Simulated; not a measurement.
## NiH: from pressures at one cell to lattice constants

```cif
data_structure
_symmetry_space_group_name_H-M 'Fm-3m'
_symmetry_Int_Tables_number 225
_cell_length_a 3.6773
_cell_length_b 3.6773
_cell_length_c 3.6773
_cell_angle_alpha 90.000
_cell_angle_beta 90.000
_cell_angle_gamma 90.000
_cell_volume 49.73
loop_
_atom_site_label
_atom_site_type_symbol
_atom_site_symmetry_multiplicity
_atom_site_Wyckoff_symbol
_atom_site_fract_x
_atom_site_fract_y
_atom_site_fract_z
_atom_site_occupancy
Ni1 Ni 4 a 0.00000 0.00000 0.00000 1
H1 H 4 b 0.50000 0.00000 0.00000 1
```

The runs use the primitive cell with vectors (0.000, 1.839, 1.839), (1.839, 0.000, 1.839), (1.839, 1.839, 0.000) Å, to which the k mesh refers.

The cell is the one relaxed in the Materials Project (mp-24719), not relaxed further here; entries there can be hypothetical.

Spin polarisation is left out, and whether a magnetic state lies lower isn't shown here.

All-electron LAPW, scalar-relativistic.

The runs use a Γ-centred 15×15×15 k mesh, Fermi–Dirac smearing of 0.05 eV, basis error target 0.5 meV/atom, no spin polarisation.

With LDA, a Birch–Murnaghan fit over five volumes gives V0 = 6.00 Å³/atom, B0 = 241.9 GPa and B0′ = 4.50. At the listed cell (6.22 Å³/atom) the functionals give these pressures:

| functional | P (GPa) |
| --- | --- |
| LDA | -7.76 |
| PBEsol | -1.23 |
| r²SCAN | 0.40 |
| PBE | 7.96 |

Task: Taking the stiffness at this cell, B = B0 + B0′P = 207.0 GPa, to hold for all functionals, estimate each one's zero-pressure volume for this shape.

Result: Murnaghan's form from the cell, V0 = V (1 − B0′P/B)^(−1/B0′), gives PBEsol 6.18, r²SCAN 6.23, PBE 6.48 Å³/atom, against 6.00 for LDA; in length, PBEsol +1.0 %, r²SCAN +1.2 %, PBE +2.6 % from LDA. Each functional's own stiffness differs, by 20 to 30 % at times, and the shifts of volume are uncertain by as much.

Task: A second PBEsol run at V/V(cell) = 1.04 gives -9.04 GPa. Use both PBEsol points to improve its estimate.

Result: The mean modulus over that step is −ΔP/Δln V = 199 GPa. A Murnaghan curve with the same B0′ through both points has B0 = 223 GPa and V0 = 6.18 Å³/atom, which confirms the first estimate of 6.18.

Timing: 9 timed runs behind this (inputs of 2 atoms) took 11 to 23 s of wall time each (median 17 s), on one thread (processor not recorded). The program was a development build.
